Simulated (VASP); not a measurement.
# FeBiO3 (R3c) in VASP: single point with PBEsol

Aim: the single point of FeBiO3 with PBEsol.

All numbers are computed with VASP 6.6.1; they aren't measurements. Logs are shortened: lines on timing, memory, paths and dates and some standing lists are left out, and cuts for length are marked.

## (1) The cell of the first run

The structure is trigonal, space group R3c (No. 161). Conventional cell: a = 5.588 Å, b = 5.588 Å, c = 13.867 Å, α = 90.00°, β = 90.00°, γ = 120.00°. Within 2.6 Å of Fe (site symmetry 3) lie 6 O at 1.94 to 2.12 Å. Within 3.6 Å of Bi (site symmetry 3) lie 12 O at 2.31 to 3.40 Å and 7 Fe at 3.07 to 3.58 Å. O (site symmetry 1) has 2 Fe at 1.94 to 2.12 Å and 2 Bi at 2.31 to 2.52 Å within 2.6 Å.

## (2) Single point, PBEsol, non-collinear spin, typed start, spin-orbit coupling

INCAR reads:

```
ALGO = Normal
EDIFF = 1E-6
ENCUT = 520
GGA = PS
GGA_COMPAT = F
ISIF = 2
ISMEAR = -1
LASPH = T
LCHARG = F
LMAXMIX = 4
LNONCOLLINEAR = T
LORBIT = 11
LORBMOM = T
LREAL = F
LSORBIT = T
LWAVE = F
MAGMOM = 0 0 -3.42 0 0 3.42 0 0 0 0 0 0 0 0 0 0 0 0 0 0 0 0 0 0 0 0 0 0 0 0
NBANDS = 102
NELM = 150
PREC = Accurate
SIGMA = 0.05
```

KPOINTS reads:

```
k-points
0
Gamma
  3 3 3
```

POSCAR reads:

```
FeBiO3
1.0
    2.7938000000      1.6130011821      4.6223333333
   -2.7938000000      1.6130011821      4.6223333333
    0.0000000000     -3.2260023641      4.6223333333
Fe Bi O
2 2 6
Direct
    0.2212000000      0.2212000000      0.2212000000
    0.7212000000      0.7212000000      0.7212000000
    0.0000000000      0.0000000000      0.0000000000
    0.5000000000      0.5000000000      0.5000000000
    0.3973000000      0.5233000000      0.9423000000
    0.9423000000      0.3973000000      0.5233000000
    0.5233000000      0.9423000000      0.3973000000
    0.4423000000      0.0233000000      0.8973000000
    0.0233000000      0.8973000000      0.4423000000
    0.8973000000      0.4423000000      0.0233000000
```

Potentials or basis: VASP PAW PBE potentials, release 64 (Fe, Bi_d, O).

On the command line:

```bash
$ cat potpaw_PBE.64/Fe/POTCAR potpaw_PBE.64/Bi_d/POTCAR potpaw_PBE.64/O/POTCAR > POTCAR
$ mpirun -np 1 vasp_ncl > vasp.out
```

OUTCAR:

```text
EDIFF = 1E-6
   ENCUT = 520
   GGA = PS
   ISIF = 2
   ISMEAR = -1
   LASPH = T
   LNONCOLLINEAR = T
   LORBIT = 11
   LREAL = F
   LSORBIT = T
   NELM = 150
   PREC = Accurate

 ion  position               nearest neighbor table
   1  0.221  0.221  0.221-   6 1.94   7 1.94   5 1.94   8 2.12  10 2.12   9 2.12   3 3.07   4 3.31
                             4 3.31   4 3.31
   2  0.721  0.721  0.721-  10 1.94   8 1.94   9 1.94   7 2.12   6 2.12   5 2.12   4 3.07   3 3.31
                             3 3.31   3 3.31
   3  0.000  0.000  0.000-   9 2.31  10 2.31   8 2.31   5 2.52   6 2.52   7 2.52   1 3.07   2 3.31
                             2 3.31   2 3.31
   4  0.500  0.500  0.500-   5 2.31   6 2.31   7 2.31   9 2.52  10 2.52   8 2.52   2 3.07   1 3.31
                             1 3.31   1 3.31
   5  0.397  0.523  0.942-   1 1.94   2 2.12   4 2.31   3 2.52
   6  0.942  0.397  0.523-   1 1.94   2 2.12   4 2.31   3 2.52
   7  0.523  0.942  0.397-   1 1.94   2 2.12   4 2.31   3 2.52
   8  0.442  0.023  0.897-   2 1.94   1 2.12   3 2.31   4 2.52
   9  0.023  0.897  0.442-   2 1.94   1 2.12   3 2.31   4 2.52
  10  0.897  0.442  0.023-   2 1.94   1 2.12   3 2.31   4 2.52

  LATTYP: Found a trigonal (rhomboedric) cell.
 ALAT       =     5.6367594146
 COS(alpha) =     0.5086831894

  Lattice vectors:

 A1 = (   2.7938000000,   1.6130011821,   4.6223333333)
 A2 = (  -2.7938000000,   1.6130011821,   4.6223333333)
 A3 = (   0.0000000000,  -3.2260023641,   4.6223333333)

Analysis of symmetry for initial positions (statically):
=====================================================================
 Subroutine PRICEL returns:
 Original cell was already a primitive cell.

 Routine SETGRP: Setting up the symmetry group for a
 trigonal (rhombohedral) supercell.

 Subroutine GETGRP returns: Found  6 space group operations
 (whereof  3 operations were pure point group operations)
 out of a pool of 12 trial point group operations.

The static configuration has the point symmetry C_3 .
 The point group associated with its full space group is C_3v.

Analysis of symmetry for dynamics (positions and initial velocities):
=====================================================================
 Subroutine PRICEL returns:
 Original cell was already a primitive cell.

 Routine SETGRP: Setting up the symmetry group for a
 trigonal (rhombohedral) supercell.

 Subroutine GETGRP returns: Found  6 space group operations
 (whereof  3 operations were pure point group operations)
 out of a pool of 12 trial point group operations.

The dynamic configuration has the point symmetry C_3 .
 The point group associated with its full space group is C_3v.

Analysis of structural, dynamic, and magnetic symmetry:
=====================================================================
 Subroutine PRICEL returns:
 Original cell was already a primitive cell.

 Routine SETGRP: Setting up the symmetry group for a
 trigonal (rhombohedral) supercell.

 Subroutine GETGRP returns: Found  6 space group operations
 (whereof  3 operations were pure point group operations)
 out of a pool of 12 trial point group operations.

The overall configuration has the point symmetry C_3 .
 The point group associated with its full space group is C_3v.

 Subroutine INISYM returns: Found  6 space group operations
 (whereof  3 operations are pure point group operations),
 and found     1 'primitive' translations

----------------------------------------------------------------------------------------

                                     Primitive cell

  volume of cell :     124.9806

  direct lattice vectors                    reciprocal lattice vectors
     2.793800000  1.613001182  4.622333333     0.178967714  0.103327058  0.072113651
    -2.793800000  1.613001182  4.622333333    -0.178967714  0.103327058  0.072113651
     0.000000000 -3.226002364  4.622333333     0.000000000 -0.206654116  0.072113651

  length of vectors
     5.636759415  5.636759415  5.636759415     0.218875084  0.218875084  0.218875084

  position of ions in fractional coordinates (direct lattice)
     0.221200000  0.221200000  0.221200000
     0.721200000  0.721200000  0.721200000
     0.000000000  0.000000000  0.000000000
     0.500000000  0.500000000  0.500000000
[... 1125 lines left out ...]

 POSITION                                       TOTAL-FORCE (eV/Angst)
 -----------------------------------------------------------------------------------
      0.00000      0.00000      3.06738         0.000000      0.000000      0.332107
      0.00000      0.00000     10.00088         0.000000      0.000000      0.332107
      0.00000      0.00000      0.00000         0.000000      0.000000      0.189881
      0.00000      0.00000      6.93350         0.000000      0.000000      0.189881
     -0.35202     -1.55493      8.61094        -0.129506      0.297207     -0.173996
      1.52262      0.47261      8.61094        -0.192636     -0.260759     -0.173996
     -1.17060      1.08232      8.61094         0.322142     -0.036448     -0.173996
      1.17060     -2.14368      6.29978        -0.322142     -0.036448     -0.173996
     -2.44178      0.05807      6.29978         0.129506      0.297207     -0.173996
      1.27118      2.08561      6.29978         0.192636     -0.260759     -0.173996
 -----------------------------------------------------------------------------------
    total drift:                               -0.000000      0.000000     -0.004630

  FREE ENERGIE OF THE ION-ELECTRON SYSTEM (eV)
  ---------------------------------------------------
  free  energy   TOTEN  =       -71.2648638285 eV

  energy  without entropy=      -71.2647931133  energy(sigma->0) =      -71.26482847

 orbital moment (x)

 # of ion     p       d       tot
 ----------------------------------------
  1         0.000  -0.000  -0.000
  2        -0.000  -0.000  -0.000
  3        -0.000  -0.000  -0.000
  4        -0.000  -0.000  -0.000
  5         0.000   0.000   0.000
  6        -0.001   0.000  -0.001
  7         0.001   0.000   0.001
  8         0.001   0.000   0.001
  9         0.000   0.000   0.000
 10        -0.001   0.000  -0.001
 ----------------------------------------
           -0.000  -0.000  -0.000

 orbital moment (y)

 # of ion     p       d       tot
 ----------------------------------------
  1         0.000   0.000   0.000
  2        -0.000  -0.000  -0.000
  3        -0.000  -0.000  -0.000
  4         0.000   0.000   0.000
  5         0.001   0.000   0.001
  6        -0.000   0.000  -0.000
  7        -0.001   0.000  -0.001
  8         0.001   0.000   0.001
  9        -0.001   0.000  -0.001
 10         0.000   0.000   0.000
 ----------------------------------------
            0.000   0.000   0.000

 orbital moment (z)

 # of ion     p       d       tot
 ----------------------------------------
  1         0.000  -0.026  -0.026
  2        -0.000   0.026   0.026
  3         0.001   0.000   0.001
  4        -0.001  -0.000  -0.001
  5        -0.000   0.000  -0.000
  6        -0.000   0.000  -0.000
  7        -0.000   0.000  -0.000
  8         0.000   0.000   0.000
  9         0.000   0.000   0.000
 10         0.000   0.000   0.000
 ----------------------------------------
           -0.000  -0.000  -0.000

 Spin-Orbit-Coupling matrix elements

 Ion:    1  E_soc:     -0.0121702
 l=   1
     0.0000000    -0.0001791    -0.0001978
    -0.0001791     0.0000000    -0.0001791
    -0.0001978    -0.0001791     0.0000000
 l=   2
     0.0000000    -0.0005227     0.0000000    -0.0005227    -0.0005010
    -0.0005227     0.0000000    -0.0014159    -0.0001056    -0.0005227
     0.0000000    -0.0014159     0.0000000    -0.0014159     0.0000000
    -0.0005227    -0.0001056    -0.0014159     0.0000000    -0.0005227
    -0.0005010    -0.0005227     0.0000000    -0.0005227     0.0000000
 l=   3
     0.0000000     0.0000000     0.0000000     0.0000000     0.0000000     0.0000000     0.0000000
     0.0000000     0.0000000     0.0000000     0.0000000     0.0000000     0.0000000     0.0000000
     0.0000000     0.0000000     0.0000000     0.0000000     0.0000000     0.0000000     0.0000000
     0.0000000     0.0000000     0.0000000     0.0000000     0.0000000     0.0000000     0.0000000
[... 169 lines left out ...]
 l=   2
     0.0000000     0.0000000     0.0000000     0.0000000     0.0000000
     0.0000000     0.0000000     0.0000000     0.0000000     0.0000000
     0.0000000     0.0000000     0.0000000     0.0000000     0.0000000
     0.0000000     0.0000000     0.0000000     0.0000000     0.0000000
     0.0000000     0.0000000     0.0000000     0.0000000     0.0000000
 l=   3
     0.0000000     0.0000000     0.0000000     0.0000000     0.0000000     0.0000000     0.0000000
     0.0000000     0.0000000     0.0000000     0.0000000     0.0000000     0.0000000     0.0000000
     0.0000000     0.0000000     0.0000000     0.0000000     0.0000000     0.0000000     0.0000000
     0.0000000     0.0000000     0.0000000     0.0000000     0.0000000     0.0000000     0.0000000
     0.0000000     0.0000000     0.0000000     0.0000000     0.0000000     0.0000000     0.0000000
     0.0000000     0.0000000     0.0000000     0.0000000     0.0000000     0.0000000     0.0000000
     0.0000000     0.0000000     0.0000000     0.0000000     0.0000000     0.0000000     0.0000000

 total charge

# of ion       s       p       d       tot
------------------------------------------
    1        0.376   0.540   5.962   6.878
    2        0.376   0.540   5.962   6.878
    3        1.629   0.868  10.018  12.515
    4        1.629   0.868  10.018  12.515
    5        1.573   3.378   0.000   4.951
    6        1.573   3.378   0.000   4.951
    7        1.573   3.378   0.000   4.951
    8        1.573   3.378   0.000   4.951
    9        1.573   3.378   0.000   4.951
   10        1.573   3.378   0.000   4.951
--------------------------------------------------
tot         13.448  23.083  31.961  68.492

 magnetization (x)

# of ion       s       p       d       tot
------------------------------------------
    1        0.000   0.000   0.000   0.000
    2        0.000   0.000   0.000   0.000
    3        0.000   0.000   0.000   0.000
    4        0.000   0.000   0.000   0.000
    5       -0.000  -0.002   0.000  -0.003
    6       -0.000   0.002   0.000   0.002
    7        0.000   0.001   0.000   0.001
    8        0.000   0.001   0.000   0.001
    9       -0.000  -0.002   0.000  -0.003
   10       -0.000   0.002   0.000   0.002
--------------------------------------------------
tot          0.000  -0.000   0.000  -0.000

 magnetization (y)

# of ion       s       p       d       tot
------------------------------------------
    1       -0.000  -0.000  -0.000  -0.000
    2        0.000   0.000   0.000   0.000
    3       -0.000   0.000  -0.000   0.000
    4        0.000  -0.000   0.000  -0.000
    5        0.000  -0.000   0.000  -0.000
    6       -0.000  -0.002   0.000  -0.002
    7        0.000   0.002   0.000   0.002
    8       -0.000  -0.002   0.000  -0.002
    9       -0.000   0.000   0.000   0.000
   10        0.000   0.002   0.000   0.002
--------------------------------------------------
tot          0.000   0.000   0.000   0.000

 magnetization (z)

# of ion       s       p       d       tot
------------------------------------------
    1       -0.004  -0.011  -3.623  -3.639
    2        0.004   0.011   3.623   3.639
    3       -0.002   0.005  -0.000   0.003
    4        0.002  -0.005   0.000  -0.003
    5       -0.001  -0.062   0.000  -0.063
    6       -0.001  -0.062   0.000  -0.063
    7       -0.001  -0.062   0.000  -0.063
    8        0.001   0.062   0.000   0.063
    9        0.001   0.062   0.000   0.063
   10        0.001   0.062   0.000   0.063
--------------------------------------------------
tot         -0.000  -0.000   0.000   0.000
```

Wall time 8.6 min (1 thread of AMD EPYC 9R45 (Zen 5), shared host); peak memory 0.68 GiB.

What came out:

```yaml
Free_energy: -71.2649 eV
Pressure: -3.9 GPa
Largest_force: 0.368 eV/Å
Net_moment: 0.00 μB per cell
Valence_electrons_inside_the_program's_atomic_spheres: Fe 6.88; Bi 12.52; O 4.95
```

Forces on the atoms (eV/Å):
```
Fe   0.000  0.000  0.332
Fe   0.000  0.000  0.332
Bi   0.000  0.000  0.190
Bi   0.000  0.000  0.190
O   -0.130  0.297 -0.174
O   -0.193 -0.261 -0.174
O    0.322 -0.036 -0.174
O   -0.322 -0.036 -0.174
O    0.130  0.297 -0.174
O    0.193 -0.261 -0.174
```

Moments on the atoms (μB; x, y, z):
```
Fe   0.00  0.00 -3.64
Fe   0.00  0.00  3.64
Bi   0.00  0.00  0.00
Bi   0.00  0.00  0.00
O    0.00  0.00 -0.06
O    0.00  0.00 -0.06
O    0.00  0.00 -0.06
O    0.00  0.00  0.06
O    0.00  0.00  0.06
O    0.00  0.00  0.06
```

Caveat: the k points lie up to 0.46 Å⁻¹ apart; the PAW data sets were made with another functional, which shifts forces and pressure a little.
